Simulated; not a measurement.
Crystal: SbAs.

```
Sb As
1.0
     2.03271    1.17359    3.71659
    -2.03271    1.17359    3.71659
     0.00000   -2.34718    3.71659
Sb As
1 1
Direct
  0.77090 0.77090 0.77090
  0.22910 0.22910 0.22910
```

The cell is a database's computed one.

Base run:

```yaml
Program: an electronic-structure code
Functional: PBE
Potentials_or_basis: all-electron LAPW, scalar-relativistic
Cutoff: 251 eV (chosen from the basis error)
Basis_error_allowed: 0.001 eV/atom
k_mesh: 8 × 8 × 8
Occupations: gaussian, width 0.012 eV
Spin: no spin polarisation
```

Its results: pressure 1.2 GPa; largest force 0.161 eV/Å.

The run is repeated on the same cell with these changes: functional from PBE to revPBE; occupations from gaussian, width 0.012 eV to fermi-dirac, width 0.05 eV. What comes out?

Pressure 2.2 GPa; largest force 0.184 eV/Å.

Of two timed runs behind this (inputs of 2 atoms), the shorter needed 62 s of wall time and the longer 63 s, on one thread of Intel Xeon at 2.5 GHz (Skylake/Cascade Lake). The hosts were shared, so the times are rough. The program was a development build.
